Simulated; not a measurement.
Runs of the program on ScS. The structure is cubic, space group Fm-3m (No. 225). Conventional cell: a = 5.166 Å, b = 5.166 Å, c = 5.166 Å, α = 90.00°, β = 90.00°, γ = 90.00°. Around Sc (site symmetry m-3m) lie 6 S at 2.58 Å. Around S (site symmetry m-3m) lie 6 Sc at 2.58 Å.

```tsv
task	level	U	cell	k mesh	cutoff (eV)	smearing	basis error allowed	mesh quality	gap on the mesh (eV)	pressure (GPa)
band structure	LDA+U	Sc d U = 3.0 eV	cell strained at random at fixed volume	9 × 9 × 9	222	gaussian 0.05 eV	0.001 eV/atom	not flagged	-	0.1
band structure	PBE	-	as given	9 × 9 × 9	221	fermi-dirac 0.05 eV	0.001 eV/atom	not flagged	-	3.1
band structure	BLYP	-	as given	9 × 9 × 9	221	fermi-dirac 0.05 eV	0.001 eV/atom	not flagged	-	8.3
single point	PBE	-	as given	9 × 9 × 9	221	gaussian 0.015 eV	0.001 eV/atom	not flagged	none	3.1
phonons	PBE	-	as given	7 × 7 × 7	235	fermi-dirac 0.05 eV	0.001 eV/atom	coarse	none	-
single point	PBE	-	as given	4 × 4 × 4	187	fermi-dirac 0.04 eV	0.004 eV/atom	coarse	none	(a)
```

Alike in all rows: potentials or basis all-electron LAPW, scalar-relativistic; no spin polarisation.

Q: Fill in the values left out.

A: (a) 3.3.

Caveats: some runs use coarse meshes; the k mesh is thin for a metal, which can move the energy by tens of meV per atom (some runs); U is the effective U less J, on atomic orbitals that reach past the spheres (some runs); U without spin polarisation on a metal has little footing (some runs); a metal's response needs a denser mesh (some runs).

A gap of «none» marks a metal or a gap under the smearing width.

Wall times: PBE single point (2 runs, 2 atoms), 1.8 to 4.2 s each; PBE band structure (2 atoms), 9.1 s; BLYP band structure (2 atoms), 10 s; PBE phonon run, 19 s; LDA+U band structure (2 atoms), 75 s. They ran on one thread of Arm Neoverse V1 or Arm Neoverse V2. The times give a sense of scale, and aren't a controlled comparison. The hosts were shared, so the times are rough. The program was a development build.
